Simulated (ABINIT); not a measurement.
The system is ScCu.

```
Cu Sc
1.0
     3.25600    0.00000    0.00000
     0.00000    3.25600    0.00000
     0.00000    0.00000    3.25600
Cu Sc
1 1
Direct
  0.00000 0.00000 0.00000
  0.50000 0.50000 0.50000
```

- Program: ABINIT 10.8.3 (patched build)
- Task: single point
- Functional: PBE
- Potentials or basis: JTH PAW PBE v2.0
- Cutoff: 707 eV
- k mesh: 8 × 8 × 8
- Occupations: fermi-dirac, width 0.05 eV
- Spin: no spin polarisation

On this cell: pressure 0.0 GPa; largest force zero by symmetry; band gap on the k mesh none (metal or under the smearing width).

The same run follows on a disturbed copy (atoms moved at random, drawn with an rms of 0.05 Å):

```xyz
2
Lattice="3.2560 0.0000 0.0000 0.0000 3.2560 0.0000 0.0000 0.0000 3.2560" Properties=species:S:1:pos:R:3 pbc="T T T"
Cu   -0.0376   -0.0008   -0.0178
Sc    1.5863    1.6204    1.6292
```

What does the disturbed cell give?

The energy (extrapolated to zero smearing) moves by +0.4 meV/atom; pressure 0.0 GPa; largest force 0.068 eV/Å; band gap on the k mesh none (metal or under the smearing width).

Forces on the atoms (eV/Å):
```
Cu  -0.014 -0.023  0.062
Sc   0.014  0.023 -0.062
```

Of two timed runs behind this (PBE single point; inputs of 2 atoms), the shorter took 63 s of wall time and the longer 5.8 min, on one thread of Arm Neoverse V2. Launch command: `abinit run.abi > log 2>&1`. The hosts were shared with other jobs, which can slow a run.
